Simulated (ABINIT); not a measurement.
Runs of ABINIT 10.8.3 (patched build) on YN. Symmetry: Fm-3m, No. 225, cubic system. The conventional cell has a = 4.877 Å, b = 4.877 Å, c = 4.877 Å, α = 90.00°, β = 90.00°, γ = 90.00°. Around Y (site symmetry m-3m) lie 6 N at 2.44 Å. N (site symmetry m-3m) has 6 Y at 2.44 Å as nearest neighbours. 

```csv
task,level,potentials or basis,k mesh,cutoff (eV),smearing,fine-grid cutoff,most SCF steps,gap on the mesh (eV),pressure (GPa),V0 of scaled cells (Å³/atom),B0 (GPa)
equation of state,PBEsol,JTH PAW PBE v2.0,9 × 9 × 9,707,fermi-dirac 0.05 eV,1306.15 eV,-,-,-,(b),172
equation of state,LDA,JTH PAW LDA v2.0,9 × 9 × 9,707,fermi-dirac 0.05 eV,1306.15 eV,-,-,-,14.00,185
band structure,LDA,JTH PAW LDA v2.0,9 × 9 × 9,707,fermi-dirac 0.05 eV,1306.15 eV,-,0.15,-6.1,-,-
band structure,TB-mBJ,JTH PAW LDA v2.0,9 × 9 × 9,844,fermi-dirac 0.05 eV,1442.2 eV,-,(d),-,-,-
single point,HSE06,PseudoDojo NC SR PBE v0.4.1 standard,6 × 6 × 6,952,fixed,-,60,(a),0.9,-,-
band structure,r2SCAN,JTH PAW PBE v2.0,9 × 9 × 9,844,fermi-dirac 0.05 eV,1442.2 eV,-,0.60,4.2,-,-
band structure,PBEsol,JTH PAW PBE v2.0,9 × 9 × 9,707,fermi-dirac 0.05 eV,1306.15 eV,-,0.16,(c),-,-
```

Alike in all rows: no spin polarisation; cell as given.

Estimate the missing entries.

(a) 1.06; (b) 14.32; (c) -2.2; (d) 1.22.

Caveats: the PAW data sets were made with another functional, which shifts forces and pressure a little (some runs); pressures at fixed basis lie under the slope of the energies (some runs); the constant c of TB-mBJ comes from the pseudo density here, which moves gaps by up to 0.3 eV between sets of potentials (some runs); Libxc's HSE differs a little from that of other programs (some runs); the potentials were made for another functional, which shifts forces and pressure (some runs).

A k mesh can miss the band edges, and the runs leave out spin-orbit coupling on Y.

Runs at the PBE level aren't shown here.

Wall-clock times with 2 atoms in the input: LDA band structure, 44 s on one thread; PBEsol band structure, 50 s on one thread; LDA equation of state, 80 s on one thread; PBEsol equation of state, 2 min on one thread; r2SCAN band structure, 4.4 min on one thread; TB-mBJ band structure, 6.9 min on one thread; HSE06 single point, 46 min on 8 MPI ranks. They ran on Arm Neoverse N1 or Arm Neoverse V2. Launch command of the longest: `mpirun --bind-to none -np 8 abinit run.abi > log 2>&1`. The times give a sense of scale, and aren't a controlled comparison. The hosts were shared with other jobs.
